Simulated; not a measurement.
**InCu2: further runs on the relaxed cell**

One table from this session's results is given with a row withheld; the runs are named, their logs left out.

Computed with an electronic-structure code (DFT r2SCAN, scalar-relativistic, plane waves, PAW, unless a step's input says otherwise).

## Starting point

The structure is hexagonal, space group P6_3/mmc (No. 194). The conventional cell has a = 4.414 Å, b = 4.414 Å, c = 5.287 Å, α = 90.00°, β = 90.00°, γ = 120.00°. In (site symmetry -6m2) is surrounded by 11 Cu at 2.55 to 2.87 Å. Around Cu (site symmetry -6m2) lie 5 In at 2.55 to 2.64 Å and 6 Cu at 2.87 Å. Around Cu (site symmetry -3m) lie 8 Cu at 2.64 to 2.87 Å and 6 In at 2.87 Å.

As a file:

```cif
data_structure
_symmetry_space_group_name_H-M 'P6_3/mmc'
_symmetry_Int_Tables_number 194
_cell_length_a 4.4144
_cell_length_b 4.4144
_cell_length_c 5.2867
_cell_angle_alpha 90.000
_cell_angle_beta 90.000
_cell_angle_gamma 120.000
_cell_volume 89.22
loop_
_atom_site_label
_atom_site_type_symbol
_atom_site_symmetry_multiplicity
_atom_site_Wyckoff_symbol
_atom_site_fract_x
_atom_site_fract_y
_atom_site_fract_z
_atom_site_occupancy
In1 In 2 d 0.33333 0.66667 0.75000 1
Cu1 Cu 2 c 0.33333 0.66667 0.25000 1
Cu2 Cu 2 a 0.00000 0.00000 0.00000 1
```

This cell was relaxed beforehand with the same method: volume 14.87 Å³/atom, gap on the mesh none (metal).

Set-up of the first run:

input.yaml reads:

```yaml
crystal:
  lattice:
    - [4.3698413702, 0.0, 0.0]
    - [-2.1849206851, 3.7843936371, 0.0]
    - [0.0, 0.0, 5.2332659984]
  atoms:
    - { symbol: In, position: [0.3333333333, 0.6666666667, 0.75] }
    - { symbol: In, position: [0.6666666667, 0.3333333333, 0.25] }
    - { symbol: Cu, position: [0.3333333333, 0.6666666667, 0.25] }
    - { symbol: Cu, position: [0.6666666667, 0.3333333333, 0.75] }
    - { symbol: Cu, position: [0.0, 0.0, 0.0] }
    - { symbol: Cu, position: [0.0, 0.0, 0.5] }
basis:
  ecutwfc: 500
kpoints:
  mp_grid: { grid: [12, 12, 8] }
hamiltonian:
  xc: r2scan
scf:
  occupations: { method: gaussian, width: 0.1 }
output:
  forces: true
  stress: true
  eigenvalues: true
relax:
  adjacent_minimum: "off"
  f_tol: 0.01
  max_steps: 30
  cell: { stress_tol: 0.1, fix: [volume] }
```

Run with:

```sh
$ dft run input.yaml --threads 1 --pin off --max-ram 2560MiB --backend cpu --events-out ev --progress --plain --runs-dir out
```

Steps of the session up to this table: Point at V/V0 = 0.97; Volume × 1.03; The cell scaled to 0.94 of its volume; Volume × 1.06; Point at V/V0 = 0.91; Point at V/V0 = 1.10; Point at V/V0 = 0.88.

One table of the session follows, with a row left open; its other results are not shown here.

It belongs to the step «Fit of the equation of state». 

| volume (Å³/atom) | energy above the lowest point (meV/atom) | pressure (GPa) |
| --- | --- | --- |
| 13.086 | 99.4 | 20.34 |
| 13.532 | 52.2 | 13.78 |
| 13.978 | 21.7 | 8.32 |
| 14.424 | 5.1 | 3.78 |
| 14.870 | 0.0 | 0.00 |
| 15.316 | 4.5 | -3.14 |
| 15.762 | ? | ? |
| 16.357 | 43.7 | -8.49 |

Q: Estimate the row for volume (Å³/atom) = 15.762 from the others.

Worked estimate for «energy above the lowest point (meV/atom)». A straight line through the neighbours (15.316, 4.5) and (16.357, 43.7) gives 4.5 + (43.7 − 4.5) × (15.762 − 15.316) / (16.357 − 15.316) = 21.3; a parabola fitted to 3 rows on both sides gives 16.4.

**Answer.** energy above the lowest point (meV/atom): 17.0; pressure (GPa): -5.74. In «energy above the lowest point (meV/atom)» the line misses by +4.3 and the parabola by -0.6.

Wall-clock times with 6 atoms in the input, where recorded: r2SCAN fixed-volume relaxation (7 runs), 1.8 to 2.9 min each on one thread of Intel Xeon Platinum 8259CL (Skylake/Cascade Lake); r2SCAN cell relaxation, 4.9 min on one thread of Arm Neoverse V1. Each time covers all that its run computed. The hosts were shared, so the times are rough. The program was a development build.
